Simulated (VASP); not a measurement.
Crystal: AlRh.

```
Rh Al
1.0
     2.97732    0.00000    0.00000
     0.00000    2.97732    0.00000
     0.00000    0.00000    2.97732
Rh Al
1 1
Direct
  0.50000 0.50000 0.50000
  0.00000 0.00000 0.00000
```

The cell comes from a database or a generator and needn't be the stable form of this composition.

Base run:

| Quantity | Value |
| --- | --- |
| Program | VASP 6.6.1 |
| Functional | PBEsol |
| Potentials or basis | VASP PAW PBE potentials, release 64 (Rh_pv, Al) |
| Cutoff | 520 eV |
| k mesh | 9 × 9 × 9 |
| Occupations | fermi-dirac, width 0.05 eV |
| Spin | no spin polarisation |

Its results: pressure -1.1 GPa.

Problem. After a change of settings the same cell gave: pressure 7.5 GPa. Which change was it?
A. functional from PBEsol to LDA; potentials or basis from VASP PAW PBE potentials, release 64 (Rh_pv, Al) to VASP PAW LDA potentials, release 64 (Rh_pv, Al)
B. functional from PBEsol to AM05
C. functional from PBEsol to BLYP
D. functional from PBEsol to revPBE

Solution. D.

revPBE binds less tightly than PBEsol, so the same cell stands under more pressure.

Caveats: the PAW data sets were made with another functional, which shifts forces and pressure a little.

Runs at the PBE level aren't shown here.

Run times: 11 timed runs behind this (inputs of 2 atoms) needed 16 to 67 s of wall time each (median 18 s), on one MPI rank of AMD EPYC 9R45 (Zen 5). For example: LDA band structure, 16 s; revPBE band structure, 16 s; AM05 band structure, 18 s; BLYP band structure, 25 s. The times give a sense of scale, and aren't a controlled comparison. The hosts were shared, so the times are rough.
